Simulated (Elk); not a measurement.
Runs of Elk 11.2.3 (patched build) on CoO. Symmetry: Fm-3m, No. 225, cubic system. Conventional cell: a = 4.263 Å, b = 4.263 Å, c = 4.263 Å, α = 90.00°, β = 90.00°, γ = 90.00°. Around Co (site symmetry m-3m) lie 6 O at 2.13 Å. O (site symmetry m-3m) has 6 Co at 2.13 Å as nearest neighbours. 

```csv
task,level,potentials or basis,band path,tasks,muffin-tin radii,gmaxvr,lmaxapw,rgkmax,gap on the mesh (eV),moment (μB)
band structure,PBEsol,APW+lo,G-X-W-K-G-L-U-W-L-K,"[0, 21]","Co 2.15, O 1.61 bohr",14,9,8,-,2.95
band structure,LDA,APW+lo,G-X-W-K-G-L-U-W-L-K,"[0, 21]","Co 2.15, O 1.61 bohr",14,9,8,-,2.87
single point,PBEsol,APW+lo converged,-,"[0, 33, 43, 53, 73]","Co 2.15, O 1.61 bohr",20,10,10,none,2.95
band structure,TB-mBJ,APW+lo,G-X-W-K-G-L-U-W-L-K,"[0, 21]","Co 2.15, O 1.61 bohr",14,9,8,-,(a)
single point,PBEsol,APW+lo converged,-,"[0, 33, 43, 53, 73]","O 1.61, Co 2.15 bohr",20,10,10,none,2.95
```

Alike in all rows: spin collinear, ferromagnetic start; cell as given; k mesh 11 × 11 × 11; smearing fermi-dirac 0.05 eV.

Q: Estimate the missing entries.

A: (a) 3.00.

Caveats: no other magnetic states were tried; a cell with one magnetic atom can't hold antiferromagnetic order, which such compounds often take; semilocal functionals often make such compounds metallic where correlation or magnetic order opens a gap, which also shifts bond lengths; some core charge leaks from the spheres; this is a model potential without an energy functional, so only levels have meaning (some runs); the moments came out against the seed fields (some runs).

A gap of «none» marks a metal or a gap under the smearing width.

Runs at the PBE level aren't shown here.

Wall-clock times with 2 atoms in the input: LDA band structure, 92 s on 2 threads; PBEsol band structure, 96 s on 2 threads; PBEsol single point (2 runs), 3.4 to 6 min each on 2 to 4 threads; TB-mBJ band structure, 6.8 min on 2 threads. They ran on AMD EPYC 7R43 (Zen 3) or Arm Neoverse N1. Launch command of the longest: `OMP_NUM_THREADS=2 elk`. The times give a sense of scale, and aren't a controlled comparison. The hosts were shared, so the times are rough.
